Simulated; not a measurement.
# HRh (Fm-3m): equation of state

Aim: energy against volume of HRh in PBE, for its equilibrium volume and stiffness.

Everything below comes from runs of the program. Logs are shortened: lines on timing, memory, paths and dates and some standing lists are left out, and cuts for length are marked.

## 1. The crystal as given

The structure is cubic, space group Fm-3m (No. 225). Conventional cell: a = 4.025 Å, b = 4.025 Å, c = 4.025 Å, α = 90.00°, β = 90.00°, γ = 90.00°. Around Rh (site symmetry m-3m) lie 6 H at 2.01 Å. Around H (site symmetry m-3m) lie 6 Rh at 2.01 Å.

The cell comes from a database or a generator and needn't be the stable form of this composition.

## 2. Single point, PBE, 7.66 Å³/atom (volume scaled by 0.94)

input.yaml

```yaml
crystal:
  lattice:
    - [0.0, 1.9713963567, 1.9713963567]
    - [1.9713963567, 0.0, 1.9713963567]
    - [1.9713963567, 1.9713963567, 0.0]
  atoms:
    - { symbol: Rh, position: [0.0, 0.0, 0.0] }
    - { symbol: H, position: [0.5, 0.5, 0.5] }
hamiltonian:
  xc: pbe
  pseudopotentials: { kind: paw }
kpoints:
  mp_grid: { grid: [11, 11, 11] }
scf:
  occupations: { method: fermi_dirac, width: 0.05 }
output:
  forces: true
  stress: true
  eigenvalues: true
```

Potentials or basis: built-in PAW.

The run is started by

```bash
$ dft run input.yaml --threads 2 --pin off --max-ram 5120MiB --backend cpu --events-out ev --progress --plain --runs-dir out
```

Log:

```text
Warning: RAYON_NUM_THREADS=2 ignored (pool sized by the plan → 2); use --threads N
Engine: dft, aarch64-unknown-linux-gnu
Pseudopotentials: kind: paw
Pseudopotential: Rh, paw, valence charge 17, recommended cutoff 420 eV (normal), Rh.paw
Pseudopotential: H, paw, valence charge 1, recommended cutoff 420 eV (normal), H.paw
Functional definition: PBE
  parameter kappa = 0.804
  parameter beta = 0.06672455060314922
  exchange = pbe_x(kappa = kappa, mu = beta*pi^2/3)
  correlation = pbe_c(beta = beta)
Crystal: 2 atoms, lattice volume = 15.323 Å³
Basis set: ecut = 420 eV, 307 PW (Γ), exchange–correlation on 40×40×40 points (8 copies of the dense FFT grid, shifted against one another)
Bands: 13, of which v1, the nominal top of the filled ones, is band 9 counted from 1 (8 counted from 0)
Symmetry: 48 space group operations
Space group: Fm-3m (ITA 225), of the structure as read, at distance tolerance 2.5e-5 Å
k-points: 56 of 1331
Non-local potential: Rh, projectors of the file, l = 0: 3, l = 1: 2, l = 2: 2, l = 3: 1
Non-local potential: H, projectors of the file, l = 0: 2, l = 1: 1
PAW form: soft (Blöchl's): semilocal exchange-correlation on the pseudo side does not see the compensation charge
PAW one-centre angular grid: Rh, 590 points (default); XC on 64 Gauss nodes
PAW one-centre angular grid: H, 110 points (default); XC on 64 Gauss nodes
Initial density: superposition of atomic densities (neutral atoms: chi_scale 0, normalization atom), corrected by the library's trained network
Initial wavefunctions: pseudopotential atomic-orbital guess
Functional: x = pbe(κ = 0.804, μ = 0.2195149727645171), c = pbe(β = 0.06672455060314922)
SCF iter   1: F=—  HF=-6418.594544 eV  |F-HF|=—  |Δ(HF+E_count)|=         —  Δρ=8.93e-3  dr2=1.95e-3  ethr=1.77e-3  ⟨swp⟩=4.8  Hψ=3868  notcnv=0
preconditioner: auto → none  [metal: Δε(μ)=0.035 eV  Ē_g=12.378 eV  σ=0.050 eV  W_gap=0.17  n_scr=8 (ndim 8)  ℏωp=30.0 eV  f_vac=0.000  D(μ)=2.13/eV (n_scr^D=26)  sad-step TF]
SCF iter   2: F=—  HF=-6418.595921 eV  |F-HF|=—  |Δ(HF+E_count)|=   1.38e-3  Δρ=4.81e-3  dr2=5.24e-4  ethr=1.09e-5  ⟨swp⟩=2.2  Hψ=1381  notcnv=0
SCF iter   3: F=—  HF=-6418.596355 eV  |F-HF|=—  |Δ(HF+E_count)|=   4.34e-4  Δρ=8.50e-4  dr2=1.07e-4  ethr=2.91e-6  ⟨swp⟩=1.9  Hψ=1084  notcnv=0
SCF iter   4: F=—  HF=-6418.596323 eV  |F-HF|=—  |Δ(HF+E_count)|=   3.20e-5  Δρ=1.54e-4  dr2=1.08e-6  ethr=5.94e-7  ⟨swp⟩=2.1  Hψ=999  notcnv=0
SCF iter   5: F=—  HF=-6418.596323 eV  |F-HF|=—  |Δ(HF+E_count)|=   6.61e-7  Δρ=2.55e-5  dr2=7.65e-8  ethr=6.01e-9  ⟨swp⟩=2.2  Hψ=1057  notcnv=0
SCF iter   6: F=-6418.596323 eV  HF=-6418.596323 eV  |F-HF|=9.48e-10  |Δ(HF+E_count)|=   9.03e-9  Δρ=5.06e-6  dr2=2.57e-9  ethr=4.25e-10  ⟨swp⟩=2.3  Hψ=2466  notcnv=0
SCF 1 converged in 6 iterations: F = -6418.596323 eV  dr2 = 2.57e-9
SCF converged after 6 iterations
Free energy (F): -6418.596323 eV
Harris-Foulkes:  -6418.596323 eV  (|F-HF|=9.48e-10)
Internal energy: -6418.579015 eV  (E = F + TS)
E sigma→0 (E₀):  -6418.587669 eV
Entropy (-TS):   -0.017308 eV (-8.654 meV/atom)
Fermi energy:    21.350270 eV
--- Per-component energies (eV) ---
  E_band       = -90.645011
  E_kinetic    = 591.192030
  E_local      = -1628.267218  (includes V_loc(G=0)·N_el)
  E_nonlocal   = 357.841987
  E_hartree    = 577.003041
  E_xc         = -232.162226
  E_vxc        = -291.989569  (∫ρ·V_xc dr)
  E_paw        = -3588.565741  (= ΣΔE_a)
  E_vpaw       = -273.430813  (= ΣTr[D̂ρ^β])
  E_aug_tail   = 0.000130  (compensation charges beyond the density's cutoff)
  E_ewald      = -2495.621018
  E_smearing   = -0.017308  (= −TS)
  E_closure    = 0.000000  (closes the sum)
  Σ components = -6418.596323   (vs F -6418.596323, Δ=0.00e0)
--- Forces (eV/Å), atoms counted from 1 ---
  atom   1  Rh    -0.00000000    -0.00000000     0.00000000
  atom   2  H      0.00000000    -0.00000000    -0.00000000
  max |Σ_I F_I| component: 3.29e-31 eV/Å
--- Stress (GPa, compression-positive) ---
       19.794713       0.000000       0.000000
       -0.000000      19.794713      -0.000000
        0.000000      -0.000000      19.794713
  P = ⅓ Tr σ = 19.7947 GPa (197.947 kbar)
--- Band table (eV; the first three rows and the last of 56) ---
  k-point 0: bands = ["-57.3396", "-24.9860", "-24.9860", "-24.9860", "9.9571", "18.2264", "18.2264", "18.2264", "19.9181", "19.9181", "33.1899", "36.2290", "38.3181"]
  k-point 1: bands = ["-57.3338", "-25.0305", "-24.9918", "-24.9918", "10.2330", "18.0833", "18.3339", "18.3339", "19.8408", "19.8408", "31.9615", "36.6044", "38.7541"]
  k-point 2: bands = ["-57.3180", "-25.1490", "-25.0075", "-25.0075", "11.0177", "17.7073", "18.4889", "18.4889", "19.8117", "19.8117", "30.0313", "37.1182", "39.9388"]
  k-point 55: bands = ["-57.2416", "-25.3540", "-25.3266", "-25.1788", "12.9841", "17.0671", "17.7456", "19.5188", "21.7313", "26.0557", "28.3697", "28.8150", "31.1017"]
```

Wall time 0.55 s (2 threads of Arm Neoverse V1, shared host); peak memory 0.26 GiB.

What came out:

```yaml
Free_energy: -6418.5963 eV
Pressure: 19.8 GPa
Band_gap_on_the_k_mesh: none (metal or under the smearing width)
```

## 3. Single point, PBE, 7.82 Å³/atom (volume scaled by 0.96)

input.yaml: that of step 2 with these lines changed.

```diff
@@ -2,5 +2,5 @@
   lattice:
-    - [0.0, 1.9713963567, 1.9713963567]
-    - [1.9713963567, 0.0, 1.9713963567]
-    - [1.9713963567, 1.9713963567, 0.0]
+    - [0.0, 1.9852798871, 1.9852798871]
+    - [1.9852798871, 0.0, 1.9852798871]
+    - [1.9852798871, 1.9852798871, 0.0]
   atoms:
@@ -19 +19,5 @@
   eigenvalues: true
+  write_density: true
+  write_potential: true
+  elf: true
+  volumetric_format: npy
```

Potentials or basis: built-in PAW.

The run is started by

```bash
$ dft run input.yaml --threads 2 --pin off --max-ram 5120MiB --backend cpu --events-out ev --progress --plain --runs-dir out
```

Run time: 0.69 s. Hardware: 2 threads of Arm Neoverse V1, shared host; peak memory 0.26 GiB.

It converged, with:

```yaml
Free_energy: -6418.6299 eV
Pressure: 13.4 GPa
Band_gap_on_the_k_mesh: none (metal or under the smearing width)
```

## 4. Single point, PBE, 7.99 Å³/atom (volume scaled by 0.98)

input.yaml

```yaml
crystal:
  lattice:
    - [0.0, 1.9989719052, 1.9989719052]
    - [1.9989719052, 0.0, 1.9989719052]
    - [1.9989719052, 1.9989719052, 0.0]
  atoms:
    - { symbol: Rh, position: [0.0, 0.0, 0.0] }
    - { symbol: H, position: [0.5, 0.5, 0.5] }
hamiltonian:
  xc: pbe
  pseudopotentials: { kind: paw }
kpoints:
  mp_grid: { grid: [11, 11, 11] }
scf:
  occupations: { method: fermi_dirac, width: 0.05 }
output:
  forces: true
  stress: true
  eigenvalues: true
```

The run is started by

```bash
$ dft run input.yaml --threads 2 --pin off --max-ram 5120MiB --backend cpu --events-out ev --progress --plain --runs-dir out
```

Wall time 0.54 s (2 threads of Arm Neoverse V1, shared host); peak memory 0.26 GiB.

It converged, with:

| Quantity | Value |
| --- | --- |
| Free energy | -6418.6511 eV |
| Pressure | 7.6 GPa |
| Band gap on the k mesh | none (metal or under the smearing width) |

## 5. Single point, PBE, 8.15 Å³/atom

input.yaml: that of step 4 with these lines changed.

```diff
@@ -2,5 +2,5 @@
   lattice:
-    - [0.0, 1.9989719052, 1.9989719052]
-    - [1.9989719052, 0.0, 1.9989719052]
-    - [1.9989719052, 1.9989719052, 0.0]
+    - [0.0, 2.0124788818, 2.0124788818]
+    - [2.0124788818, 0.0, 2.0124788818]
+    - [2.0124788818, 2.0124788818, 0.0]
   atoms:
```

The run is started by

```bash
$ dft run input.yaml --threads 2 --pin off --max-ram 5120MiB --backend cpu --events-out ev --progress --plain --runs-dir out
```

It took 0.54 s on 2 threads of Arm Neoverse V1, shared host; peak memory 0.26 GiB.

It converged, with:

| Property | Result |
| --- | --- |
| Free energy | -6418.6613 eV |
| Pressure | 2.5 GPa |
| Band gap on the k mesh | none (metal or under the smearing width) |

## 6. Single point, PBE, 8.31 Å³/atom (volume scaled by 1.02)

input.yaml: that of step 5 with these lines changed.

```diff
@@ -2,5 +2,5 @@
   lattice:
-    - [0.0, 2.0124788818, 2.0124788818]
-    - [2.0124788818, 0.0, 2.0124788818]
-    - [2.0124788818, 2.0124788818, 0.0]
+    - [0.0, 2.0258069449, 2.0258069449]
+    - [2.0258069449, 0.0, 2.0258069449]
+    - [2.0258069449, 2.0258069449, 0.0]
   atoms:
```

Potentials or basis: built-in PAW.

The run is started by

```bash
$ dft run input.yaml --threads 2 --pin off --max-ram 5120MiB --backend cpu --events-out ev --progress --plain --runs-dir out
```

Wall time 0.55 s (2 threads of Arm Neoverse V1, shared host); peak memory 0.26 GiB.

The run converged. Its results:

* Free energy: -6418.6616 eV
* Pressure: -2.1 GPa
* Band gap on the k mesh: none (metal or under the smearing width)

## 7. Single point, PBE, 8.48 Å³/atom (volume scaled by 1.04)

input.yaml: that of step 6 with these lines changed.

```diff
@@ -2,5 +2,5 @@
   lattice:
-    - [0.0, 2.0258069449, 2.0258069449]
-    - [2.0258069449, 0.0, 2.0258069449]
-    - [2.0258069449, 2.0258069449, 0.0]
+    - [0.0, 2.0389619041, 2.0389619041]
+    - [2.0389619041, 0.0, 2.0389619041]
+    - [2.0389619041, 2.0389619041, 0.0]
   atoms:
```

The run is started by

```bash
$ dft run input.yaml --threads 2 --pin off --max-ram 5120MiB --backend cpu --events-out ev --progress --plain --runs-dir out
```

Wall time 0.55 s (2 threads of Arm Neoverse V1, shared host); peak memory 0.26 GiB.

The run converged. Its results:

- Free energy: -6418.6531 eV
- Pressure: -6.1 GPa
- Band gap on the k mesh: none (metal or under the smearing width)

## 8. Single point, PBE, 8.64 Å³/atom (volume scaled by 1.06)

input.yaml: that of step 7 with these lines changed.

```diff
@@ -2,5 +2,5 @@
   lattice:
-    - [0.0, 2.0389619041, 2.0389619041]
-    - [2.0389619041, 0.0, 2.0389619041]
-    - [2.0389619041, 2.0389619041, 0.0]
+    - [0.0, 2.0519492727, 2.0519492727]
+    - [2.0519492727, 0.0, 2.0519492727]
+    - [2.0519492727, 2.0519492727, 0.0]
   atoms:
```

Potentials or basis: built-in PAW.

The run is started by

```bash
$ dft run input.yaml --threads 2 --pin off --max-ram 5120MiB --backend cpu --events-out ev --progress --plain --runs-dir out
```

Log:

```text
Warning: RAYON_NUM_THREADS=2 ignored (pool sized by the plan → 2); use --threads N
[... 9 set-up lines as earlier in the session ...]
Crystal: 2 atoms, lattice volume = 17.279 Å³
Basis set: ecut = 420 eV, 331 PW (Γ), exchange–correlation on 40×40×40 points (8 copies of the dense FFT grid, shifted against one another)
Bands: 13, of which v1, the nominal top of the filled ones, is band 9 counted from 1 (8 counted from 0)
[... 1 set-up line as earlier in the session ...]
Space group: Fm-3m (ITA 225), of the structure as read, at distance tolerance 2.6e-5 Å
k-points: 56 of 1331
[... 1 set-up line as earlier in the session ...]
[... 26 lines left out ...]
  E_local      = -1772.995941  (includes V_loc(G=0)·N_el)
  E_nonlocal   = 357.686107
  E_hartree    = 626.589215
  E_xc         = -230.294452
  E_vxc        = -289.439615  (∫ρ·V_xc dr)
  E_paw        = -3588.336970  (= ΣΔE_a)
  E_vpaw       = -273.160867  (= ΣTr[D̂ρ^β])
  E_aug_tail   = 0.000006  (compensation charges beyond the density's cutoff)
  E_ewald      = -2397.650979
  E_smearing   = -0.020682  (= −TS)
  E_closure    = -0.000000  (closes the sum)
  Σ components = -6418.636864   (vs F -6418.636864, Δ=0.00e0)
--- Forces (eV/Å), atoms counted from 1 ---
  atom   1  Rh    -0.00000000    -0.00000000    -0.00000000
  atom   2  H      0.00000000    -0.00000000    -0.00000000
  max |Σ_I F_I| component: 2.47e-31 eV/Å
--- Stress (GPa, compression-positive) ---
       -9.770658      -0.000000      -0.000000
        0.000000      -9.770658       0.000000
       -0.000000       0.000000      -9.770658
  P = ⅓ Tr σ = -9.7707 GPa (-97.707 kbar)
--- Band table (eV; the first three rows and the last of 56) ---
  k-point 0: bands = ["-60.1246", "-27.8510", "-27.8510", "-27.8510", "7.9946", "15.6667", "15.6667", "15.6667", "17.0493", "17.0493", "29.2336", "33.1827", "34.7561"]
  k-point 1: bands = ["-60.1212", "-27.8793", "-27.8548", "-27.8548", "8.2408", "15.5509", "15.7567", "15.7567", "16.9890", "16.9890", "28.2302", "33.4444", "35.1050"]
  k-point 2: bands = ["-60.1122", "-27.9549", "-27.8652", "-27.8652", "8.9466", "15.2400", "15.8859", "15.8859", "16.9726", "16.9726", "26.5001", "33.4906", "36.0332"]
  k-point 55: bands = ["-60.0685", "-28.0887", "-28.0710", "-27.9760", "10.9963", "14.6857", "15.2565", "16.7454", "18.5465", "22.3703", "24.6714", "25.0183", "27.1494"]
```

It took 0.54 s on 2 threads of Arm Neoverse V1, shared host; peak memory 0.26 GiB.

Results:

| Quantity | Value |
| --- | --- |
| Free energy | -6418.6369 eV |
| Pressure | -9.8 GPa |
| Band gap on the k mesh | none (metal or under the smearing width) |

## 9. Equation of state, PBE

Potentials or basis: built-in PAW.

No new run: the results of the series are fitted here.

Results:

- Equilibrium volume: 8.24 Å³/atom
- Bulk modulus: 230 GPa
- Pressure derivative of the bulk modulus: 4.8

Energy against volume, from the lowest point:
| volume (Å³/atom) | energy (meV/atom) |
| --- | --- |
| 7.662 | 32.64 |
| 7.825 | 15.84 |
| 7.988 | 5.23 |
| 8.151 | 0.17 |
| 8.314 | 0.00 |
| 8.477 | 4.25 |
| 8.640 | 12.37 |
